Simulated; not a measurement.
## Z2 indices of LuCuS2, calculated with an electronic-structure code

Space group P3m1 (No. 156), 4 atoms in the cell of the first input below: a = 3.830 Å, b = 3.830 Å, c = 6.066 Å, α = 90.00°, β = 90.00°, γ = 120.00°.

The structure comes from the Materials Project database of computed cells (whether it is a measured phase wasn't checked), taken without relaxation (pressure 2.1 GPa with this functional, without spin–orbit coupling). Functional: PBE.

Input:

```yaml
crystal:
  lattice:
    - [3.8299524987, 0.0, 0.0]
    - [-1.9149762493, 3.3168361592, 0.0]
    - [0.0, 0.0, 6.0658056368]
  atoms:
    - { symbol: Cu, position: [0.6666666667, 0.3333333333, 0.3976766] }
    - { symbol: Lu, position: [0.3333333333, 0.6666666667, 0.0028656] }
    - { symbol: S, position: [0.6666666667, 0.3333333333, 0.77342986] }
    - { symbol: S, position: [0.0, 0.0, 0.26902794] }
basis:
  ecutwfc: 420
  ecutrho_ratio: 4
kpoints:
  mp_grid: { grid: [6, 6, 4] }
hamiltonian:
  xc: pbe
scf:
  occupations: { method: gaussian, width: 0.05 }
output:
  forces: true
  stress: true
  eigenvalues: true
  populations: true
  hubbard: { sites: [{ species: Lu, l: f }] }
  topological_invariants: true
magnetization:
  noncollinear: true
  spin_orbit: true
```

```bash
dft run input.yaml --threads 8 --pin off --max-ram 15360MiB --backend cpu --events-out ev --progress --plain --runs-dir out
```

Time: 2.2 min on 8 threads of Arm Neoverse V1, on a shared host, peak memory 1.4 GiB.

Without spin–orbit coupling the gap on a 10×10×6 mesh is 1.35 eV. With it, in a separate run (self-consistent on 8×8×4, bands on 12×12×8), a gap of 1.34 eV parts the filled from the empty bands (a gap on a mesh is an upper bound, as the edges may lie between its points, so gaps on unlike meshes don't measure the coupling's effect alone). The indices are those of the lowest 56 bands, and their direct separation from the next band is open. They come from Wilson loops on the time-reversal planes.

**Question.** The cell is scaled in volume by 0.96 and 1.05 with the atoms carried along. Do the indices change?

**Answer.** No.

```tsv
volume ratio	pressure with spin–orbit coupling (GPa)	smallest direct separation sampled (eV)	at k	separation	Z2
0.96	6.1	1.996	0.00 0.00 0.00	open	(0;000)
1.00	2.0	1.853	0.00 0.00 0.00	open	(0;000)
1.05	-2.1	1.661	0.00 0.00 0.00	open	(0;000)
```

Caveats: Kohn–Sham gaps are too small; Z2 indices don't see topology that rests on crystal symmetry, and an even number of inversions cancels; atoms feel forces of up to 0.11 eV/Å at volume ratio 1.05; atoms feel forces of up to 0.12 eV/Å at volume ratio 1.00; atoms feel forces of up to 0.32 eV/Å at volume ratio 0.96.

LuCuS2 is trivial by its Z2 indices at all three volumes: they stay at (0;000), and the smallest sampled direct separation, always at the zone centre, never comes near closing. This fits the ionic picture of Lu3+ with a filled 4f shell, Cu+ with a filled 3d shell and S2−. In such a compound the upper valence bands are usually Cu 3d–S 3p antibonding states and the lowest conduction bands largely empty Lu 5d. Spin–orbit coupling would have to overcome the separation between them to invert their order.

That separation falls steadily from 1.996 to 1.661 eV on expansion. Longer bonds probably weaken the metal–sulphur hybridisation that pushes the empty states up, an effect that outweighs the accompanying shift of the valence edge. At the unscaled volume the direct separation of 1.853 eV lies well above the overall gap of 1.34 eV, which suggests an indirect gap. How that indirect gap responds to volume can't be read from the direct separations.
